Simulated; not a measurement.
Crystal: Ti2C.

```
Ti C
1.0
     1.54070    0.88952    4.81377
    -1.54070    0.88952    4.81377
     0.00000   -1.77905    4.81377
Ti C
2 1
Direct
  0.75450 0.75450 0.75450
  0.24550 0.24550 0.24550
  0.50000 0.50000 0.50000
```

The cell comes from a database or a generator and needn't be the stable form of this composition.

Base run:

```yaml
Program: an electronic-structure code
Functional: PBEsol
Potentials_or_basis: all-electron LAPW, scalar-relativistic
Cutoff: 297 eV (chosen from the basis error)
Basis_error_allowed: 0.002 eV/atom
k_mesh: 10 × 10 × 10
Occupations: fermi-dirac, width 0.05 eV
Spin: no spin polarisation
```

Its results: pressure -4.7 GPa; largest force 0.188 eV/Å.

Problem. The run is repeated on the same cell with these changes: functional from PBEsol to r2SCAN. What comes out?

Solution. Pressure -0.5 GPa; largest force 0.077 eV/Å.

Wall time of the runs with 3 atoms in the input: PBEsol band structure, 24 s; r2SCAN band structure, 26 s. They ran on 2 threads of Arm Neoverse V1. The times give a sense of scale, and aren't a controlled comparison. The hosts were shared, and the program was a development build.
